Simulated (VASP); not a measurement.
A run of VASP 6.6.1:

Contents of INCAR:

```
  PREC = Accurate
  ENCUT = 600
  EDIFF = 1E-7
  ISMEAR = 1
  SIGMA = 0.1
  LREAL = False
  LASPH = True
  NELM = 80
  ALGO = Normal
  ISIF = 4
  LWAVE = False
  LCHARG = False
  GGA = PS
  IBRION = 2
  NSW = 40
  EDIFFG = -0.01
```

KPOINTS

```
regular mesh
0
Gamma
  12 12 7
```

The input POSCAR:

```
Te2Pd                                   
1.0
    4.0941354377      0.0000000000      0.0000000000
   -2.0470677188      3.5456252955      0.0000000000
    0.0000000000      0.0000000000      5.1301480176
  Te              Pd            
     2     1
Direct
     0.3333333332999970    0.6666666667000030    0.2671680630620326
     0.6666666667000030    0.3333333332999970    0.7328319369379673
     0.0000000000000000    0.0000000000000000    0.0000000000000000
```

Potentials or basis: VASP PAW PBE potentials, release 64 (Te, Pd).

Run with:

```bash
$ cat potpaw_PBE.64/Te/POTCAR potpaw_PBE.64/Pd/POTCAR > POTCAR
$ mpirun -np 1 vasp_std > vasp.out
```

Hardware: 1 thread of Intel(R) Xeon(R) Platinum 8488C (Sapphire Rapids), on a shared host.

Task: How long does it take, and how much memory?

Result: Wall time 4.4 min on 1 thread of Intel(R) Xeon(R) Platinum 8488C (Sapphire Rapids), with other jobs on the host, peak memory 0.34 GiB. Counts: scf iterations 36, k points 112, ion steps 4.
